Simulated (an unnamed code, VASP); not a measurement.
**One calculation of Te2Mo, two programs**

```
Te Mo
1.0
     3.51820    0.00000    0.00000
    -1.75910    3.04685    0.00000
     0.00000    0.00000   13.97360
Te Mo
4 2
Direct
  0.66667 0.33333 0.37900
  0.33333 0.66667 0.87900
  0.66667 0.33333 0.12100
  0.33333 0.66667 0.62100
  0.66667 0.33333 0.75000
  0.33333 0.66667 0.25000
```

Alike in both runs: task relaxation of cell and atoms; functional BLYP; k mesh 9 × 9 × 2; occupations fermi-dirac, width 0.05 eV; no spin polarisation.

```csv
,VASP,unnamed code
version,VASP 6.6.1,unnamed code
potentials or method,"VASP PAW PBE potentials, release 64 (Te, Mo_sv)",unnamed-code PAW
plane-wave cutoff (eV),600,420
valence electrons in the cell,52,92
```

The unnamed code gave:

* gap on the k mesh at the Fermi level, each at its own relaxed structure (eV): 0.86
* relaxed volume (Å³/atom): 42.82
* relaxed cell length with the largest relative difference (Å): 21.949
* energy change over the relaxation (meV/atom): -115

Estimate VASP's values.

gap on the k mesh at the Fermi level, each at its own relaxed structure (eV): 0.86; relaxed volume (Å³/atom): 35.56; relaxed cell length with the largest relative difference (Å): 18.207; energy change over the relaxation (meV/atom): -114.

One of these differences is far larger than is usual between the two programs; its cause wasn't traced. The two sets of potentials don't hold the same shells in valence.

Caveats: the volume moved by over 15 %; spin-orbit coupling is left out, which moves the levels of the heavy elements; this functional lacks dispersion, which binds the layers, so the pressure and a relaxed spacing across them are unreliable, and here the layers came unbound; the PAW data sets were made with another functional, which shifts forces and pressure a little (VASP); an odd mesh through Γ misses points on the zone boundary, where band edges often lie (VASP); the volume moved by +42 % from the deposited cell, more than functionals usually miss (VASP); odd divisions of the mesh miss points on the zone boundary, where band edges often lie, so the gap on the mesh can be too wide (unnamed code). BLYP gives volumes clearly too large for solids. Zero-point motion and thermal expansion aren't in these numbers.

How long it took:

- unnamed code: 7.2 min of wall time on 2 threads of an Intel Xeon at 2.5 GHz (Skylake/Cascade Lake), started by `dft run input.yaml --threads 2 --pin off --max-ram 5632MiB --backend cpu --events-out ev --progress --plain --runs-dir out`.

Each time is that of a single run on a host shared with other jobs, which can slow it. The unnamed code's time covers its whole relaxation, of 28 steps. The unnamed code was a development build. These times show the scale of the cost.
